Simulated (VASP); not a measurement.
Write the native input for VASP 6.6.1 that does the following.

```
Task                   : single point
Functional             : PBE
Potentials or basis    : VASP PAW PBE potentials, release 64 (Zr_sv, O)
Cutoff                 : 520 eV
k mesh                 : 6 × 6 × 6
Occupations            : fermi-dirac, width 0.05 eV
Spin                   : no spin polarisation
Further INCAR settings : ALGO = Normal; EDIFF = 1e-07; NBANDS = 46
```

The structure of ZrO2 lies in POSCAR:

```
ZrO2
1.0
    5.4206002078      0.0000000000      0.0000000000
   -1.9380668938      5.0684057274      0.0000000000
   -1.7099167322     -2.4858155556      4.8865885436
Zr O
3 6
Direct
    0.5000010000      0.0039430000      0.0054380000
    0.6771490000      0.8073610000      0.4926660000
    0.3236750000      0.1835600000      0.5028380000
    0.3323100000      0.8307870000      0.2291100000
    0.8697260000      0.0334560000      0.2909400000
    0.4639000000      0.6249900000      0.7170660000
    0.1446600000      0.9763490000      0.7228340000
    0.5399570000      0.3755730000      0.2917950000
    0.6686990000      0.1676310000      0.7620990000
```

The cell comes from a database or a generator and needn't be the stable form of this composition.

The cell isn't the ideal one: atoms moved at random, drawn with an rms of 0.05 Å.

These files were run (other wordings do the same):

INCAR

```
SYSTEM = ZrO2
PREC = Accurate
ENCUT = 520
EDIFF = 1E-7
ISMEAR = -1
SIGMA = 0.05
LREAL = .FALSE.
LASPH = .TRUE.
NELM = 60
ALGO = Normal
ISIF = 2
LWAVE = .FALSE.
LCHARG = .TRUE.
GGA = PE
LELF = .TRUE.
LVHAR = .TRUE.
NBANDS = 46
```

KPOINTS

```
regular mesh
0
G
  6 6 6
  0 0 0
```

Potentials or basis: VASP PAW PBE potentials, release 64 (Zr_sv, O).

Launch:

```console
$ cat potpaw_PBE.64/Zr_sv/POTCAR potpaw_PBE.64/O/POTCAR > POTCAR
$ mpirun -np 1 vasp_std > vasp.out
```

Results of the run:

The pressure is 4.1 GPa, the largest force is 1.719 eV/Å and the band gap on the k mesh is 4.11 eV, indirect (least direct gap 4.46 eV).

Run time: 7.9 min on 1 thread of AMD EPYC 9R45 96-Core Processor (Zen 5), on a shared host, peak memory 0.58 GiB.
